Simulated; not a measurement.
Working through a convergence test of the plane-wave cutoff of LiHg3, space group Fm-3m

With the DFT code, driven from Python.

Notebook, run cell by cell (the value of a cell's last expression is shown):

In [1]:
```python
import warnings

import dft as az
import numpy as np
```

In [2]:
```python
warnings.simplefilter('ignore', az.DeckWarning)

vectors = np.array([
    [0.0, 3.528, 3.528],
    [3.528, 0.0, 3.528],
    [3.528, 3.528, 0.0],
])
structure = (
    az.Lattice.of(vectors)
    .atom('Li', [0.0, 0.0, 0.0])
    .atom('Hg', [0.25, 0.25, 0.25])
    .atom('Hg', [0.75, 0.75, 0.75])
    .atom('Hg', [0.5, 0.5, 0.5])
)
```

In [3]:
```python
structure.resolved().sites[-1]
```
Out [3]:
```text
Site(symbol='Hg', position=(0.5, 0.5, 0.5), moment=None, axis=None, held=None, saved=None)
```

In [4]:
```python
calculation = (
    structure.calculation()
    .scf(max_iterations=80)
    .functional('PBEsol')
    .kpoints(6)
    .occupations('gaussian')
)
```

In [5]:
```python
rows = []
for value in [300, 400, 500, 600, 700, 800]:
    report = calculation.basis(value).run(threads=1, backend='cpu').report
    rows.append((value, report['free_energy_ev'] / len(report['lattice']['sites']), report['n_iterations'], report['n_pw']))
```

In [6]:
```python
print(' cutoff (eV)   F/atom (eV)    iterations   plane waves')
for row in rows:
    print(f'{str(row[0]):>12s}  {row[1]:12.5f}  {row[2]:12d}  {row[3]:12d}')
```
```text
 cutoff (eV)   F/atom (eV)    iterations   plane waves
         300  -10301.89465             7          1037
         400  -10301.98817             7          1639
         500  -10301.98945             7          2229
         600  -10301.98965             7          2891
         700  -10301.98974             7          3695
         800  -10301.98977             7          4573
```

In [7]:
```python
# differences from the last row
for row in rows[:-1]:
    shift = 1000 * (row[1] - rows[-1][1])
    print(f'{row[0]}: {shift:+.2f} meV/atom' + ('  (within 5 meV)' if abs(shift) < 5 else ''))
```
```text
300: +95.12 meV/atom
400: +1.60 meV/atom  (within 5 meV)
500: +0.32 meV/atom  (within 5 meV)
600: +0.12 meV/atom  (within 5 meV)
700: +0.03 meV/atom  (within 5 meV)
```

From 400 eV on it stays within 5 meV an atom of the value at 800 eV; the first row (300 eV) is off by 95.1 meV and the last but one by 0.03 meV. The energy falls steadily, as expected when plane waves are added.

Notes:
- The mesh is modest for a metal, so energies can be off by several to tens of meV an atom and pressures by half a GPa or more; differences at equal mesh fare better.
- Spin-orbit coupling, which matters for elements this heavy, is left out.
- This cell is a computed structure, which may not be the phase found in nature.
- Shifts are counted from the last row, which is itself no proven limit.
- The script silences the warnings on its input, which a real study should read.
- Timing: 19 s on 1 thread of Arm Neoverse V2 (shared host), peak memory 0.51 GiB.

(Lines on the test bed's own set-up are left out of the output.)
